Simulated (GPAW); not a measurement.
## Li3Au in GPAW: convergence with bands over the usual count

The system is Li3Au.

```
Au Li
1.0
     0.00000    3.15100    3.15100
     3.15100    0.00000    3.15100
     3.15100    3.15100    0.00000
Au Li
1 3
Cartesian
  0.0000 0.0000 0.0000
  3.1510 3.1510 3.1510
  4.7265 4.7265 4.7265
  1.5755 1.5755 1.5755
```

```yaml
Program: GPAW 26.7.0
Task: convergence study
Functional: PBEsol
Potentials_or_basis: PAW data sets generated in the run's folder for this functional
Cutoff: 800 eV
Basis: pw
k_mesh: 7 × 7 × 7
Occupations: fermi-dirac, width 0.05 eV
Spin: no spin polarisation
```

These are the settings of the first run; the series varies bands over the usual count, with any setting tied to it.

Hardware: 1 thread of Arm Neoverse V2, with other jobs on the host.

```tsv
bands over the usual count	energy less the tightest run, at zero smearing (meV/atom)	SCF cycles	CPU time (s)	peak memory (GiB)
0.72	0.00	11	22	0.19
0.8	0.00	11	23	0.19
0.9	0.00	11	25	0.19
1	0.00	11	27	0.2
1.3	0.00	11	33	0.2
1.7	0.00	11	43	0.21
2.5	0.00	11	58	0.23
```

Against the tightest run, the energy stays within 1 meV/atom from 0.72 on. The tightest run that finished is the yardstick and may itself not be fully converged.

 Spin-orbit coupling is left out, which matters for the levels of Au.
